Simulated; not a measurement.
Clean, relaxed (100) surface of InP, space group Fm-3m (No. 225) (top face towards +c; held atoms: 1, 2, 3, 4, 5, 6, 7, 8):

```
CELL_PARAMETERS angstrom
7.83520 0.00000 0.00000
0.00000 7.83520 0.00000
0.00000 0.00000 21.54032
ATOMIC_POSITIONS crystal
In 0.25000 0.25000 0.37140
In 0.25000 0.75000 0.37140
In 0.75000 0.25000 0.37140
In 0.75000 0.75000 0.37140
P 0.50000 0.50000 0.37140
P 0.50000 0.00000 0.37140
P 0.00000 0.50000 0.37140
P 0.00000 0.00000 0.37140
In 0.50000 0.50000 0.50005
In 0.50000 0.00000 0.50005
In 0.00000 0.50000 0.50005
In 0.00000 0.00000 0.50005
P 0.75000 0.75000 0.49830
P 0.75000 0.25000 0.49830
P 0.25000 0.75000 0.49830
P 0.25000 0.25000 0.49830
In 0.75000 0.75000 0.62408
In 0.75000 0.25000 0.62408
In 0.25000 0.75000 0.62408
In 0.25000 0.25000 0.62408
P 0.00000 0.00000 0.62923
P 0.00000 0.50000 0.62923
P 0.50000 0.00000 0.62923
P 0.50000 0.50000 0.62923
```

Method: DFT PBE, scalar-relativistic, plane waves, PAW. Settings: cutoff 420 eV, Γ-centred mesh 3×3×1 on the computed 32-atom cell, Gaussian smearing of 0.10 eV; no spin polarisation. A dipole correction removes the field between periodic images along c.

C2F6 is put on the top face, one molecule per 61.4 Å², and relaxed from 2 starts; the cell is lengthened along c to keep the vacuum. E_ads is per molecule, from the clean relaxed slab and the free relaxed molecule; negative means bound; no zero-point or thermal terms, forces under 0.04 eV/Å, and the free molecule is spin-polarised where open-shell. Heights count from the highest slab atom. Δp counts per cell along +c.

```
                                      start E_ads (eV) molecule lowest atom's height (Å) shortest contact  Δφ top (eV)  Δp (e·Å)
   upright, lowest atom F over a top P site       -0.02     whole                      3.88       F–In 4.10 Å        -0.01    +0.005
flat, lowest atom F over a bridge In-P site       -0.02     whole                      3.87       F–In 4.03 Å        -0.02    +0.003
```

Each end is the local minimum that its start leads to. This functional has no dispersion correction, so weak binding is underestimated.

Spin polarisation was left out, and a magnetic state may lie lower.

The reference crystal is the rock-salt form of InP, which isn't its usual structure.

Wall-clock times, where recorded: PBE cell relaxation (2 atoms), 4 s on 2 threads; PBE single point (3 runs, 8 to 32 atoms), 7.8 to 62 s each on 4 threads; PBE relaxation (4 runs, 8 to 32 atoms), 24 s to 18 min each on 4 threads. They ran on various AMD EPYC, Arm Neoverse and Intel Xeon processors. Launch command of the longest: `dft run input.yaml --threads 4 --pin off --max-ram 10240MiB --backend cpu --events-out ev --progress --plain --runs-dir out`. The times give a sense of scale, and aren't a controlled comparison. The hosts were shared, so the times are rough. The program was a development build.
